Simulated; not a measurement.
**InTe: equation of state**

An exercise on one series of results from a longer session: the logs are not shown, and one member is left open.

Method: DFT PBE, scalar-relativistic.

### The starting structure

The structure is cubic, space group Pm-3m (No. 221). The conventional cell has a = 3.610 Å, b = 3.610 Å, c = 3.610 Å, α = 90.00°, β = 90.00°, γ = 90.00°. In (site symmetry m-3m) has 8 Te at 3.13 Å as nearest neighbours. Around Te (site symmetry m-3m) lie 8 In at 3.13 Å.

As a file:

```cif
data_structure
_symmetry_space_group_name_H-M 'Pm-3m'
_symmetry_Int_Tables_number 221
_cell_length_a 3.6100
_cell_length_b 3.6100
_cell_length_c 3.6100
_cell_angle_alpha 90.000
_cell_angle_beta 90.000
_cell_angle_gamma 90.000
_cell_volume 47.05
loop_
_atom_site_label
_atom_site_type_symbol
_atom_site_symmetry_multiplicity
_atom_site_Wyckoff_symbol
_atom_site_fract_x
_atom_site_fract_y
_atom_site_fract_z
_atom_site_occupancy
In1 In 1 a 0.00000 0.00000 0.00000 1
Te1 Te 1 b 0.50000 0.50000 0.50000 1
```

The file gives the conventional cell by its symmetry; the runs use the cell typed in the input.

The geometry is a database entry used as it stands. It may stem from high pressure or temperature, or be incomplete, so it serves as a test cell.

Atoms are numbered in the order of the input: In1, Te2.

The first run:

Input file input.yaml:

```yaml
crystal:
  lattice:
    - [3.5369327459, 0.0, 0.0]
    - [0.0, 3.5369327459, 0.0]
    - [0.0, 0.0, 3.5369327459]
  atoms:
    - { symbol: In, position: [0.0, 0.0, 0.0] }
    - { symbol: Te, position: [0.5, 0.5, 0.5] }
kpoints:
  mp_grid: { grid: [10, 10, 10] }
scf:
  occupations: { method: fermi_dirac, width: 0.03 }
hamiltonian:
  xc: pbe
  pseudopotentials: { kind: all_electron, lapw: { basis_error: 0.0005 } }
output:
  forces: true
  stress: true
  eigenvalues: true
```

Steps of the session up to this table: Volume × 0.9405, LAPW; Volume × 0.9405, PAW; Volume × 0.9405, crystal datasets; Volume × 0.98, LAPW; Volume × 0.98, PAW; Volume × 1.02, LAPW; Volume × 1.02, PAW; Volume × 1.06, LAPW; Volume × 1.06, PAW; Volume × 1.06, crystal datasets.

One table of the session follows, with a row left open; its other results are not shown here.

It belongs to the step «Fits». 

| method | volume (Å³/atom) | pressure (GPa) |
| --- | --- | --- |
| LAPW | 22.123 | 20.69 |
| LAPW | 23.052 | 16.09 |
| LAPW | 23.523 | ? |
| LAPW | 23.993 | 12.16 |
| LAPW | 24.934 | 8.87 |
| PAW | 22.123 | 20.69 |
| PAW | 23.052 | 16.09 |
| PAW | 23.523 | 14.07 |
| PAW | 23.993 | 12.15 |
| PAW | 24.934 | 8.87 |
| crystal datasets | 22.123 | 20.69 |
| crystal datasets | 23.523 | 14.07 |
| crystal datasets | 24.934 | 8.87 |

Estimate the missing values for LAPW, 23.523.

As computed: pressure (GPa): 14.08. In the column «pressure (GPa)» it lies between crystal datasets, 23.523 (14.07) and LAPW, 23.052 (16.09).

Caveats from the session: Warnings in the runs' records: gradients without spin orbit, crystal datasets made, printed levels off.

Cost: 13 timed runs behind this (inputs of 2 atoms) took 3.6 to 20 s of wall time each (median 11 s), on one thread (processor not recorded). The program was a development build.
